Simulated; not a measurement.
**TlI: strain energy, fitted**

TlI, Pm-3m, a = 4.064 Å. The structure is a COD entry; whether it is the stable form wasn't checked. The program: LDA, PAW, 420 eV, Γ-centred 8×8×8 mesh on 2 atoms, Gaussian smearing 0.02 eV; no spin polarisation. Series: strain along c alone, the other axes held, atoms fixed by symmetry; x is the strain in per cent. y is the free energy over the unstrained cell, V0 = 33.556 Å³/atom.

| x (%) | y (meV/atom) |
| --- | --- |
| -6.0 | ? |
| -4.0 | 8.26 |
| -2.0 | 1.94 |
| 0.0 | 0.00 |
| 2.0 | 1.91 |
| 4.0 | 7.27 |
| 6.0 | 15.73 |

Q: Fit y = c2 x² + c3 x³ to the other rows, turn c2 into a modulus, and predict the missing energy.

A: Least squares on the rows shown. y = 0.48447 x² − 0.0078796 x³. In eV per unit strain² c2 is 4.845; this is C33 with relaxed ions (E = ½ C33 V0 ε²): 2 × 4.845 × 160.2 / (33.556) = 46 GPa. The unstrained cell keeps some stress along the strain, worth a slope of 0.03 meV/atom per %, which the form leaves out. At x = -6.0 the fit asked for gives 19.14 meV/atom. The run gave 19.62 meV/atom, so the fit is 0.48 meV/atom too low, 2.4 % of the span of the series, against an rms of 0.03 meV/atom on the fitted rows. The row lies outside the fitted range. With a term in x⁴ added, a fit to the same known rows predicts 19.06 meV/atom, no real gain.

Spin–orbit coupling is left out, which can shift energies with elements as heavy as these.

Timing: 14 of the runs behind this (inputs of 2 atoms) took 3.2 to 12 s of wall time each (median 8.3 s), on one thread of Arm Neoverse V1. Launch command: `dft run input.yaml --threads 1 --pin off --max-ram 2560MiB --backend cpu --events-out ev --progress --plain --runs-dir out`. The hosts were shared, and the program was a development build.
